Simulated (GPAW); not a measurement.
# Cl (Cmce) in GPAW: further runs

One crystal, Cl, is run at these levels: LDA, PBEsol; tasks: single point, relaxation of cell and atoms.

Everything below comes from runs of GPAW 26.7.0. Logs are shortened: lines on timing, memory, paths and dates and some standing lists are left out, and cuts for length are marked. The log counts tension as positive stress, the text compression.

### 1 Starting point

The structure is orthorhombic, space group Cmce (No. 64). The conventional cell has a = 6.290 Å, b = 4.500 Å, c = 8.210 Å, α = 90.00°, β = 90.00°, γ = 90.00°. Cl (site symmetry m) has 1 Cl at 2.02 Å as nearest neighbours.

### 2 Single point, LDA

run.py reads:

```python
from ase import Atoms
from ase.dft.bandgap import bandgap
from ase.io import write
from ase.units import GPa
from gpaw import GPAW, PW

atoms = Atoms(['Cl', 'Cl', 'Cl', 'Cl'],
              cell=[[3.145, -2.25, 0.0],
                    [3.145, 2.25, 0.0],
                    [0.0, 0.0, 8.21]],
              scaled_positions=[[0.37, 0.63, 0.4],
                                [0.13, 0.87, 0.9],
                                [0.63, 0.37, 0.6],
                                [0.87, 0.13, 0.1]],
              pbc=True)

calc = GPAW(mode=PW(450),
            xc='LDA',
            kpts={'size': (6, 6, 3), 'gamma': True},
            occupations={'name': 'fermi-dirac', 'width': 0.05},
            nbands=26,
            maxiter=120,
            txt='gpaw.txt')
atoms.calc = calc
energy = atoms.get_potential_energy()
forces = atoms.get_forces()
stress = atoms.get_stress()
calc.write('gs.gpw')
write('result.traj', atoms)
print(f'Energy: {energy:.6f} eV')
print('Forces (eV/A):')
print(forces.round(4))
print('Stress (GPa):', (stress / GPa).round(3))
print('Fermi level:', round(calc.get_fermi_level(), 4), 'eV')
print(f'Gap: {bandgap(calc)[0]:.4f} eV, direct: {bandgap(calc, direct=True)[0]:.4f} eV')
```

Potentials or basis: the program's PAW data sets (release 1.2.1) made for this functional, pw.

Command:

```console
> OMP_NUM_THREADS=1 python run.py
```

gpaw.txt:

```text
__  _  _
 | _ |_)|_||  |
 |__||  | ||/\| - 26.7.0

Input parameters:
  mode=PW(ecut=450.00000000000006),
  kpts=MonkhorstPack(size=(6, 6, 3), gamma=True),
  maxiter=120,
  nbands=26,
  occupations=Occupations(name='fermi-dirac', width=0.05),
  xc=XC(name='LDA')

Diagonalizing LCAO Hamiltonian
Converting LCAO to pw mode

          Cl

        Cl

         Cl

       Cl

Atoms  # Å, Bohr magnetons
|   | symbol |        x |         y |        z |    initial magnetic moments |
|---|--------|----------|-----------|----------|-----------------------------|
| 0 |     Cl | 3.145000 |  0.585000 | 3.284000 | ( 0.0000,  0.0000,  0.0000) |
| 1 |     Cl | 3.145000 |  1.665000 | 7.389000 | ( 0.0000,  0.0000,  0.0000) |
| 2 |     Cl | 3.145000 | -0.585000 | 4.926000 | ( 0.0000,  0.0000,  0.0000) |
| 3 |     Cl | 3.145000 | -1.665000 | 0.821000 | ( 0.0000,  0.0000,  0.0000) |

Unit cell  # Å
| periodic |        x |         y |        z |  lengths |    angles |
|----------|----------|-----------|----------|----------|-----------|
|      yes | 3.145000 | -2.250000 | 0.000000 | 3.866979 | 90.000000 |
|      yes | 3.145000 |  2.250000 | 0.000000 | 3.866979 | 90.000000 |
|      yes | 0.000000 |  0.000000 | 8.210000 | 8.210000 | 71.161476 |

Number of symmetries: 4
Symmetry operations  # r_c * U_cc + t_c -> r_c
|   | kind |            matrix            |
|---|------|------------------------------|
| 0 |  E   |  1, 0, 0,  0, 1, 0,  0, 0, 1 |
| 1 |  C2  |  0, 1, 0,  1, 0, 0,  0, 0,-1 |
| 2 |  σ   |  0,-1, 0, -1, 0, 0,  0, 0, 1 |
| 3 |  i   | -1, 0, 0,  0,-1, 0,  0, 0,-1 |

BZ-sampling:
  Number of BZ points: 108
  Number of IBZ points: 34

  Monkhorst-Pack size: [6, 6, 3]
  Monkhorst-Pack shift: [0.08333333333333333, 0.08333333333333333, 0.0]

K-points  # in reciprocal-cell coordinates
|     |                                coordinates |     weight |
|-----|--------------------------------------------|------------|
|   0 | (  0.00000000,   0.00000000,   0.00000000) | 0.00925926 |
|   1 | (  0.00000000,   0.00000000,   0.33333333) | 0.01851852 |
|   2 | (  0.16666667,  -0.16666667,  -0.33333333) | 0.01851852 |
|   3 | (  0.16666667,  -0.16666667,   0.00000000) | 0.01851852 |
|   4 | (  0.16666667,  -0.16666667,   0.33333333) | 0.01851852 |
|   5 | (  0.16666667,   0.00000000,  -0.33333333) | 0.03703704 |
|   6 | (  0.16666667,   0.00000000,   0.00000000) | 0.03703704 |
|   7 | (  0.16666667,   0.00000000,   0.33333333) | 0.03703704 |
|   8 | (  0.16666667,   0.16666667,   0.00000000) | 0.01851852 |
|   9 | (  0.16666667,   0.16666667,   0.33333333) | 0.03703704 |
| ... |                                            |            |
|  33 | (  0.50000000,   0.50000000,   0.33333333) | 0.01851852 |

Plane wave coefficients: 2544
Cutoff: 450.00000000000006 eV

Spin-components: 1 (collinear spins)
Bands:           26
Projectors:      20
Spin-degeneracy: 2
Datatype:        complex128

Parallelization:
  kpt:    1
  domain: 1
  band:   1

Density:
  Valence electrons: 28.0
  Components: 1
  Grid points: [20 20 42]
  Charge: 0.0  # |e|

Potential:
  Grid points: [20 20 42]

species:
  Cl:
    name:    Chlorine
    Z:       17.0
    valence: 7
    core:    10
    charge:  0.0  # [|e|]
    compensation charges:
      type: gauss
      rc: 0.25  # [Å]
      lmax: 2
    cutoffs:
      filter: 1.40  # [Å]
      core: 1.49  # [Å]
    projectors
    | kind |    occ | energy [eV] | rcut [Å] |
    |------|--------|-------------|----------|
    |   3s |  2.000 |     -20.688 |    0.794 |
    |   3p |  5.000 |      -8.701 |    0.794 |
    |    s |        |       6.523 |    0.794 |
    |    p |        |      18.511 |    0.794 |
    |    d |        |       0.000 |    0.794 |

    Using partial waves for Cl as LCAO basis

Reference energy: -50076.518533  # eV

eigensolver:
  PPCG
  Converge bands: occupied
  niter=2

density mixing:
  MSR1-Mixer
  Pratt-step length: 0.05
  Maximum mixing coefficient: 0.75
  Old densities: 10
  SVD Regularization: 0.005
  Good broyden scale: 1.0
  Trust region scale: 1.0
  Backstep threshold: 4.0
  History deletion threshold: 6.0
  Fourier metric: weight=20.0, sigma=0.015

occupation numbers:
  Fermi-Dirac:
    width: 0.0500  # eV

poisson solver:
  ecut: 3600.0000000000005  # eV

xc functional:
  name: None

convergence criteria:
- Maximum [total energy] change in last 3 cyles: 0.0005 eV / valence electron
- Maximum integral of absolute [dens]ity change: 0.0001 electrons / valence electron
- Maximum integral of absolute [eigenst]ate change: 4e-08 eV^2 / valence electron
maximum number of iterations: 120

SCF iterations
|iter     | |      energy | eigst |  dens |
|---------|-|-------------|-------|-------|
|iter:   1| |   -9.170534 | -0.05 |       |
|iter:   2| |   -9.133631 | -1.74 | -1.07 |
|iter:   3| |   -8.643035 | -1.83 | -1.10 |
|iter:   4| |   -8.612299 | -2.48 | -1.68 |
|iter:   5| |   -8.611709 | -4.21 | -2.35 |
|iter:   6| |   -8.611673c| -5.42 | -2.64 |
|iter:   7| |   -8.611674c| -6.50 | -3.39 |
|iter:   8| |   -8.611674c| -7.77c| -4.27c|

Converged in 8 steps
Energy contributions relative to reference atoms: (reference = -50076.518533)

Energy contributions:
  Kinetic:           1.704555
  Coulomb:          -1.223171
  Zero:              0.028006
  External:          0.000000
  Xc:               -9.121064
  Entropy:          -0.000000
  Spinorbit:         0.000000
  ----------------------------
  Free energy:      -8.611674
  Extrapolated:     -8.611674

dipole moment: (0.000015, -0.000000, 0.000019)  # |e|*Ang

Fermi level: 0.854
Eigenvalues  # (at kpt = [0.000, 0.000, 0.000])
| band index |      eig [eV] | occ [0-2] |
|------------|---------------|-----------|
|          0 |       -16.981 |     2.000 |
|        ... |               |           |
|          6 |        -3.070 |     2.000 |
|          7 |        -2.925 |     2.000 |
|          8 |        -2.566 |     2.000 |
|          9 |        -2.556 |     2.000 |
|         10 |        -1.145 |     2.000 |
|         11 |        -0.830 |     2.000 |
[... 8 lines left out ...]
|         20 |         9.340 |     0.000 |
|         21 |         9.680 |     0.000 |
|        ... |               |           |
|         25 |        12.293 |     0.000 |

Gap: 2.330 eV
Transition (v -> c):
  (s=0, k=32, n=13, [0.50, 0.50, 0.00]) -> (s=0, k=0, n=14, [0.00, 0.00, 0.00])
Direct/indirect transitions are different
Direct gap: 2.385 eV
Transition at: (s=0, k=0, n=13, [0.00, 0.00, 0.00])

Forces  # eV/Ang
|       x |        y |        z |
|---------|----------|----------|
| 0.00000 | -0.13810 |  0.01157 |  # Cl   0
| 0.00000 |  0.13931 |  0.01404 |  # Cl   1
| 0.00000 |  0.13810 | -0.01157 |  # Cl   2
| 0.00000 | -0.13931 | -0.01404 |  # Cl   3

Stress tensor  # eV/Ang^3
|        x |         y |         z |
|----------|-----------|-----------|
| 0.009688 |  0.000000 |  0.000000 |
| 0.000000 |  0.018488 | -0.000001 |
| 0.000000 | -0.000001 |  0.021041 |

# Writing to gs.gpw (mode='')
```

stdout:

```text
Energy: -8.611674 eV
Forces (eV/A):
[[ 0.     -0.1381  0.0116]
 [ 0.      0.1393  0.014 ]
 [ 0.      0.1381 -0.0116]
 [ 0.     -0.1393 -0.014 ]]
Stress (GPa): [ 1.552  2.962  3.371 -0.     0.     0.   ]
Fermi level: 0.8541 eV
Gap: 2.3302 eV, direct: 2.3850 eV
```

It took 29 s on 1 thread of Arm Neoverse V1, shared host; peak memory 0.19 GiB.

Results:

```
Free energy            : -8.6117 eV
Pressure               : -2.6 GPa
Largest force          : 0.140 eV/Å
Band gap on the k mesh : 2.33 eV, indirect (least direct gap 2.39 eV)
```

Forces in eV/Å, atoms in the order of the input:
```
Cl   0.000 -0.138  0.012
Cl   0.000  0.139  0.014
Cl   0.000  0.138 -0.012
Cl   0.000 -0.139 -0.014
```

Stress tensor (GPa, compression positive):
```
-1.55  0.00  0.00
 0.00 -2.96  0.00
 0.00  0.00 -3.37
```

Caveat: the cutoff is short for stress and forces, so pressures can be off by a GPa or more; an odd mesh through Γ misses points on the zone boundary, where band edges often lie. As with any semilocal functional, this LDA gap is likely too small.

### 3 Relaxation of cell and atoms, PBEsol

run.py reads:

```python
from ase import Atoms
from ase.filters import FrechetCellFilter
from ase.io import write
from ase.optimize import BFGS
from gpaw import GPAW, PW, setup_paths

setup_paths.insert(0, '.')

atoms = Atoms(['Cl', 'Cl', 'Cl', 'Cl'],
              cell=[[3.145, -2.25, 0.0],
                    [3.145, 2.25, 0.0],
                    [0.0, 0.0, 8.21]],
              scaled_positions=[[0.37, 0.63, 0.4],
                                [0.13, 0.87, 0.9],
                                [0.63, 0.37, 0.6],
                                [0.87, 0.13, 0.1]],
              pbc=True)

calc = GPAW(mode=PW(600),
            xc='PBEsol',
            kpts={'size': (5, 5, 2), 'gamma': True},
            occupations={'name': 'fermi-dirac', 'width': 0.05},
            nbands=26,
            convergence={'density': 1e-05, 'forces': 0.0001},
            maxiter=150,
            txt='gpaw.txt')
atoms.calc = calc
opt = BFGS(FrechetCellFilter(atoms), trajectory='relax.traj', logfile='-')
done = opt.run(fmax=0.02, steps=60)
calc.write('gs.gpw')
write('result.traj', atoms)
print('Converged:', done)
print('Cell:', atoms.cell.cellpar().round(4))
print('Volume:', round(atoms.get_volume(), 4))
print(atoms.get_scaled_positions().round(5))
```

Potentials or basis: PAW data sets generated in the run's folder for this functional, pw.

Command:

```console
> gpaw-setup -f PBEsol Cl
> OMP_NUM_THREADS=1 python run.py
```

It took 12 min on 1 thread of Arm Neoverse V1, shared host; peak memory 0.29 GiB.

The run converged. Its results:

```yaml
Free_energy: -7.8700 eV
Relaxed_volume: 26.29 Å³/atom
Relaxed_cell: a = 3.918 Å, b = 3.918 Å, c = 7.958 Å, α = 90.00°, β = 90.00°, γ = 59.41°
Space_group_after_relaxing_to_0.05_Å: Cmce (No. 64)
Energy_gained_by_relaxing: 26.3 meV/atom
Ionic_steps: 22
Pressure_after_relaxing: -0.1 GPa
Largest_force_after_relaxing: 0.022 eV/Å
Band_gap_on_the_k_mesh: 2.02 eV, direct
```

Forces in eV/Å, atoms in the order of the input:
```
Cl   0.000 -0.019  0.010
Cl   0.000  0.018  0.011
Cl   0.000  0.019 -0.010
Cl   0.000 -0.018 -0.011
```

The path:
| step | energy change (eV) | largest force (eV/Å) | pressure (GPa) | volume (Å³) |
| --- | --- | --- | --- | --- |
| 1 | 0.0000 | 0.1228 | -0.86 | 116.19 |
| 2 | -0.0021 | 0.0969 | -0.72 | 116.00 |
| 3 | -0.0083 | 0.2535 | -0.23 | 114.99 |
| 4 | -0.0138 | 0.3616 | 0.02 | 114.01 |
| 5 | -0.0348 | 0.6075 | 0.75 | 109.50 |
| 6 | -0.0471 | 0.5274 | 0.99 | 106.13 |
| 7 | -0.0592 | 0.2666 | 0.44 | 105.98 |
| 8 | -0.0647 | 0.0615 | -0.18 | 106.49 |
| 9 | -0.0650 | 0.0695 | -0.22 | 106.19 |
| 10 | -0.0663 | 0.1085 | -0.29 | 105.59 |
| 11 | -0.0699 | 0.1896 | -0.38 | 104.23 |
| 12 | -0.0765 | 0.2667 | -0.39 | 101.94 |
| 13 | -0.0825 | 0.2528 | -0.28 | 100.15 |
| 14 | -0.0869 | 0.1492 | -0.08 | 100.13 |
| 15 | -0.0895 | 0.0177 | 0.21 | 100.66 |
| 16 | -0.0896 | 0.0201 | 0.17 | 100.70 |
| 17 | -0.0903 | 0.0432 | 0.08 | 100.83 |
| 18 | -0.0920 | 0.0813 | -0.06 | 101.25 |
| 19 | -0.0954 | 0.1229 | -0.23 | 102.16 |
| 20 | -0.0997 | 0.1354 | -0.33 | 103.45 |
| 21 | -0.1034 | 0.0936 | -0.25 | 104.59 |
| 22 | -0.1053 | 0.0216 | -0.07 | 105.17 |

Final structure:
```xyz
4
Lattice="3.4033 -1.9415 0.0000 3.4033 1.9415 0.0000 0.0000 0.0000 7.9583" Properties=species:S:1:pos:R:3 pbc="T T T"
Cl    3.4033    0.5041    3.0923
Cl    3.4033    1.4378    7.0714
Cl    3.4033   -0.5040    4.8660
Cl    3.4033   -1.4377    0.8869
```

Levels at points of the mesh, in eV from the valence-band top:
```tsv
k point	band 10	band 11	band 12	band 13	band 14	band 15	band 16	band 17	band 18	band 19
(0.00, 0.00, 0.00)	-2.30	-1.23	-0.51	-0.45	0.00	2.02	2.96	6.45	6.88	7.92
(0.00, 0.00, 0.50)	-2.34	-1.07	-1.07	-0.21	-0.21	2.39	2.40	6.92	6.92	8.92
```

Caveat: the real-space grid changes only in steps as the cell moves; an odd mesh through Γ misses points on the zone boundary, where band edges often lie.
